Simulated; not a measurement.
# Gradients around a point defect in SnS with fluorine replacing S

Defect: fluorine replacing S, cell charge +1, 36 atoms; a supercell of SnS (space group Aem2) built from a Materials Project structure (computed, not necessarily an observed phase), with the ions relaxed around the defect (PBE); its layers are parted by 8 Å of empty space, so it stands for a thin sheet, not for a bulk crystal.

Space group Cm (No. 8); a = 17.6399, b = 17.3478, c = 11.0151 Å.

| site | Wyckoff | site symmetry | x | y | z |
| --- | --- | --- | --- | --- | --- |
| Sn1 | 4b | 1 | 0.2475 | 0.8277 | 0.8710 |
| Sn2 | 4b | 1 | 0.4173 | 0.6688 | 0.8648 |
| Sn3 | 2a | m | 0.5813 | 0.5000 | 0.8641 |
| Sn4 | 2a | m | 0.4127 | 0.0000 | 0.8836 |
| Sn5 | 4b | 1 | 0.5785 | 0.8321 | 0.8669 |
| Sn8 | 2a | m | 0.7405 | 0.0000 | 0.8618 |
| Sn10 | 2a | m | 0.2499 | 0.0000 | 0.1397 |
| Sn11 | 4b | 1 | 0.4149 | 0.8309 | 0.1343 |
| Sn12 | 4b | 1 | 0.5810 | 0.6668 | 0.1304 |
| Sn14 | 2a | m | 0.5815 | 0.0000 | 0.1313 |
| Sn15 | 4b | 1 | 0.7471 | 0.8332 | 0.1265 |
| Sn18 | 2a | m | 0.9155 | 0.0000 | 0.1214 |
| F | 2a | m | 0.2752 | 0.0000 | 0.9478 |
| S20 | 4b | 1 | 0.4258 | 0.8340 | 0.8995 |
| S21 | 4b | 1 | 0.5927 | 0.6679 | 0.8955 |
| S23 | 2a | m | 0.5861 | 0.0000 | 0.8936 |
| S24 | 4b | 1 | 0.7591 | 0.8288 | 0.8889 |
| S27 | 2a | m | 0.9309 | 0.0000 | 0.8858 |
| S28 | 4b | 1 | 0.2594 | 0.8349 | 0.1046 |
| S29 | 4b | 1 | 0.4258 | 0.6659 | 0.0992 |
| S30 | 2a | m | 0.5981 | 0.5000 | 0.0976 |
| S31 | 2a | m | 0.4268 | 0.0000 | 0.1151 |
| S32 | 4b | 1 | 0.5935 | 0.8337 | 0.1016 |
| S35 | 2a | m | 0.7601 | 0.0000 | 0.0916 |

One atom of each set is listed; the run and its k-mesh use a cell of 36 atoms with edges of 11.02, 12.37, 12.37 Å.

All values are calculated (DFT, PBE, plane waves and PAW, scalar-relativistic, 420 eV cutoff, Γ-centred 2×2×2 k-points, Fermi–Dirac smearing 0.01 eV, cell charge +1), not measured.

Conventions: |V_zz| ≥ |V_yy| ≥ |V_xx|, η = (V_xx − V_yy)/V_zz, C_Q = eQV_zz/h.

Moments used: Q(33S) = -69.40 mb. A dash for C_Q marks nuclei without such a moment.

Q: List the sites by distance from the defect with their parameters.

A: The run is not spin-polarised.

```tsv
site	atoms alike	distance (Å)	V_zz (10²¹ V/m²)	η	C_Q (MHz)
F	1	0.00	7.23	0.31	–
Sn10	1	2.16	-6.97	0.33	–
Sn4	1	2.53	-23.1	0.90	–
Sn1	2	3.14	-16.93	0.27	–
S31	1	3.25	1.43	0.22	-2.40
S28	2	3.36	-2.32	0.61	3.90
S30	1	3.53	2.75	0.44	-4.62
Sn3	1	3.54	-16.21	0.38	–
S20	2	3.95	-2.27	0.67	3.80
Sn8	1	8.26	-19.77	0.37	–
S35	1	8.70	-2.36	0.82	3.96
```

The nearest sites are listed, then the nearest (where missing) and the farthest of each element: 11 of 24 sites, with |V_zz| up to 16.25 on the others.

In the pure host the sites of S and Sn aren't cubic and carry a gradient already, which isn't given here, so their values aren't the defect's effect alone.

The impurity has 2 Sn at 2.16–2.53 Å, angle 118°; also 2 Sn at 3.14 Å. It stands 0.6 Å off the host's site.

The defect repeats with the cell of 36 atoms, so it feels its images. Sn8 and S35 lie about as near to a second image as to the first, so V_zz and η there (zeros too) aren't those beside a lone defect. The relaxation keeps the site symmetry m of the start, so the impurity can move only within its mirror plane; a start off the site could end lower. A uniform background compensates the cell's charge. Without spin–orbit coupling (the program notes it for Sn) the gradients can shift by some per cent, and by up to a factor of two, as the program warns. Where η is near 1 the sign of V_zz means little.

The relaxation (7 steps) took 4.8 min of wall time (18 min of CPU time) and 6.1 GiB at its peak, on 4 threads of Intel Xeon Platinum 8488C (Sapphire Rapids) (x86_64; 64 cores open to the job, memory cap 8.0 GiB, no GPU), a shared host with a load of 0.6 a core.
